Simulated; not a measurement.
# Ca3SnO: further runs on the relaxed cell

An exercise on one series of results from a longer session: the logs are not shown, and one member is left open.

Program: an electronic-structure code. Level of theory: DFT PBE, scalar-relativistic, plane waves, PAW. These are calculated values, not measurements.

1 further run of the same task is left out (set aside as unsound or not needed).

## Starting point

The structure is cubic, space group Pm-3m (No. 221). Conventional cell: a = 4.844 Å, b = 4.844 Å, c = 4.844 Å, α = 90.00°, β = 90.00°, γ = 90.00°. Ca (site symmetry 4/mmm) is surrounded by 2 O at 2.42 Å. Sn (site symmetry m-3m) is surrounded by 12 Ca at 3.43 Å. Around O (site symmetry m-3m) lie 6 Ca at 2.42 Å.

As a file:

```xyz
5
Lattice="4.8437 0.0000 0.0000 0.0000 4.8437 0.0000 0.0000 0.0000 4.8437" Properties=species:S:1:pos:R:3 pbc="T T T"
Ca    0.0000    2.4219    2.4219
Ca    2.4219    0.0000    2.4219
Ca    2.4219    2.4219    0.0000
Sn    0.0000    0.0000    0.0000
O     2.4219    2.4219    2.4219
```

This cell was relaxed beforehand with the same method: volume 22.73 Å³/atom, gap on the mesh none (metal).

Set-up of the first run:

input.yaml

```yaml
crystal:
  lattice:
    - [4.8437399729, 0.0, 0.0]
    - [0.0, 4.8437399729, 0.0]
    - [0.0, 0.0, 4.8437399729]
  atoms:
    - { symbol: Ca, position: [0.0, 0.5, 0.5] }
    - { symbol: Ca, position: [0.5, 0.0, 0.5] }
    - { symbol: Ca, position: [0.5, 0.5, 0.0] }
    - { symbol: Sn, position: [0.0, 0.0, 0.0] }
    - { symbol: O, position: [0.5, 0.5, 0.5] }
basis:
  ecutwfc: 420
kpoints:
  mp_grid: { grid: [8, 8, 8] }
hamiltonian:
  xc: pbesol
scf:
  occupations: { method: gaussian, width: 0.1 }
output:
  forces: true
  stress: true
  eigenvalues: true
relax:
  adjacent_minimum: "off"
  f_tol: 0.005
  max_steps: 50
  cell: { stress_tol: 0.05 }
```

On the command line:

```
$ dft run input.yaml --threads 2 --pin off --max-ram 5120MiB --backend cpu --events-out ev --progress --plain --runs-dir out
```

Among the steps run: The cell under PBEsol; The cell under PBE+D3(BJ); Relaxing with LDA.

One table of the session follows, with a row left open; its other results are not shown here.

It belongs to the step «One structure, several functionals». 

| functional | a (Å) | b (Å) | c (Å) | volume (Å³/atom) |
| --- | --- | --- | --- | --- |
| PBE | 4.844 | 4.844 | 4.844 | 22.73 |
| PBEsol | 4.776 | 4.776 | 4.776 | 21.78 |
| PBE+D3(BJ) | ? | ? | ? | ? |
| LDA | 4.706 | 4.706 | 4.706 | 20.84 |

Estimate the missing values for PBE+D3(BJ).

The run gave: a (Å): 4.780; b (Å): 4.780; c (Å): 4.780; volume (Å³/atom): 21.84. In the column «a (Å)» it lies between PBEsol (4.776) and PBE (4.844).

Wall times with 5 atoms in the input, where recorded: PBE cell relaxation, 15 s; PBEsol cell relaxation, 19 s; PBE+D3(BJ) cell relaxation, 20 s; LDA cell relaxation, 26 s. They ran on 2 threads of Arm Neoverse V1. This isn't a like-for-like benchmark. The hosts were shared, and the program was a development build.
